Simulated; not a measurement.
Runs of the program on WS2. The cell holds a slab with vacuum, 3 atoms: a = 3.184 Å, b = 3.184 Å, c = 16.951 Å, α = 90.00°, β = 90.00°, γ = 120.00°.

| task | level | cell | target pressure (GPa) | points for each segment of the path | gap on the mesh (eV) | relaxed volume (Å³/atom) | largest force (eV/Å) |
| --- | --- | --- | --- | --- | --- | --- | --- |
| relaxation of cell and atoms | PBEsol+D3(BJ) | relaxed | - | - | 2.24 | (a) | - |
| relaxation of cell and atoms | PBEsol | relaxed to 5 GPa | 5 | - | 1.20 | - | - |
| relaxation of cell and atoms | PBEsol | relaxed to 10 GPa | 10 | - | 0.98 | - | - |
| relaxation of cell and atoms | PBEsol | relaxed to 2 GPa | 2 | - | 1.42 | - | 0.01 |
| relaxation of cell and atoms | PBEsol+D3(BJ)-ATM | relaxed | - | - | 2.24 | 47.76 | - |
| band structure | PBEsol | as given | - | 14 | 1.98 | - | 0.13 |
| relaxation of cell and atoms | PBEsol | relaxed | - | - | 2.24 | 48.43 | - |
| single point | PBEsol | atoms moved at random, drawn with an rms of 0.05 Å | - | - | 1.91 | - | 1.88 |
| relaxation of cell and atoms | PBEsol | relaxed to 20 GPa | 20 | - | (b) | - | - |
| single point | PBEsol | as given | - | - | 1.98 | - | 0.13 |
| relaxation of cell and atoms | PBEsol+D4 | relaxed | - | - | (c) | 47.95 | - |

Alike in all rows: potentials or basis built-in PAW; no spin polarisation; k mesh 10 × 10 × 2; cutoff (eV) 420; smearing fermi-dirac 0.05 eV.

Question: Fill in the values left out.

Answer: (a) 47.71; (b) 0.70; (c) 2.25.

Caveats: spin-orbit coupling is left out, which moves the levels of the heavy elements; the PAW data sets come from PBE, with cores solved anew for the run's functional, which leaves a small shift of forces and pressure; the plane-wave basis is chosen anew once the cell has moved, so the energies of steps on either side of that aren't comparable (some runs); the volume moved by over 15 % (some runs); the k mesh misses the band edges, so the gap on the mesh is wider than the one along the path (some runs).

A k mesh can miss the band edges, and the runs leave out spin-orbit coupling on W.

Timing: 11 timed runs behind this (inputs of 3 atoms) took 14 to 87 s of wall time each (median 29 s), on 1 to 2 threads of Intel Xeon Platinum 8375C (Ice Lake) or Intel Xeon at 2.3 GHz. Of these: PBEsol+D3(BJ) cell relaxation, 15 s on 2 threads; PBEsol+D4 cell relaxation, 15 s on 2 threads; PBEsol single point (2 runs), 16 to 29 s each on one thread; PBEsol band structure, 38 s on one thread; PBEsol cell relaxation (5 runs), 15 to 87 s each on 2 threads. Each time covers all that its run computed. The hosts were shared, so the times are rough. The program was a development build.
